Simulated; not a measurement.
BiSe:

```
CELL_PARAMETERS angstrom
0.00000 2.99500 2.99500
2.99500 0.00000 2.99500
2.99500 2.99500 0.00000
ATOMIC_POSITIONS crystal
Bi 0.00000 0.00000 0.00000
Se 0.50000 0.50000 0.50000
```

Measurements of this composition are mostly on another form, of space group No. 164.

```yaml
Program: an electronic-structure code
Task: relaxation of cell and atoms
Functional: BLYP
Potentials_or_basis: built-in PAW
Cutoff: "420 eV (not typed: the program's choice for these potentials)"
k_mesh: 8 × 8 × 8
Occupations: fermi-dirac, width 0.05 eV
Spin: no spin polarisation
```

At the start: volume 26.87 Å³/atom.

Q: Where does the relaxation end?

A: It ends after 5 steps and the volume is 31.46 Å³/atom (+17.1 %); space group Fm-3m (No. 225, to 0.05 Å).

The path:
```csv
step,energy change (eV),largest force (eV/Å),volume (Å³)
1,0.0000,0.0000,53.73
2,-0.2541,0.0000,61.98
3,-0.2560,0.0000,62.71
4,-0.2561,0.0000,62.93
5,-0.2576,0.0000,62.93
```

Final structure:
```cif
data_structure
_symmetry_space_group_name_H-M 'P 1'
_symmetry_Int_Tables_number 1
_cell_length_a 4.4646
_cell_length_b 4.4646
_cell_length_c 4.4646
_cell_angle_alpha 60.000
_cell_angle_beta 60.000
_cell_angle_gamma 60.000
_cell_volume 62.93
loop_
_atom_site_label
_atom_site_type_symbol
_atom_site_fract_x
_atom_site_fract_y
_atom_site_fract_z
_atom_site_occupancy
Bi1 Bi 0.00000 0.00000 0.00000 1
Se1 Se 0.50000 0.50000 0.50000 1
```

Caveat: the volume moved by over 15 %; the plane-wave basis is chosen anew once the cell has moved, so the energies of steps on either side of that aren't comparable; the volume moved by +17 % from the deposited cell, more than functionals usually miss; the PAW data sets come from PBE, with cores solved anew for the run's functional, which leaves a small shift of forces and pressure.

Run time: the BLYP cell relaxation behind this (2 atoms in its input) needed 3.6 s of wall time on 2 threads of Intel Xeon 6975P-C (Granite Rapids), with a peak memory of 0.42 GiB. Command: `dft run input.yaml --threads 2 --pin off --max-ram 5632MiB --backend cpu --events-out ev --progress --plain --runs-dir out`. The host was shared with other jobs. The program was a development build.
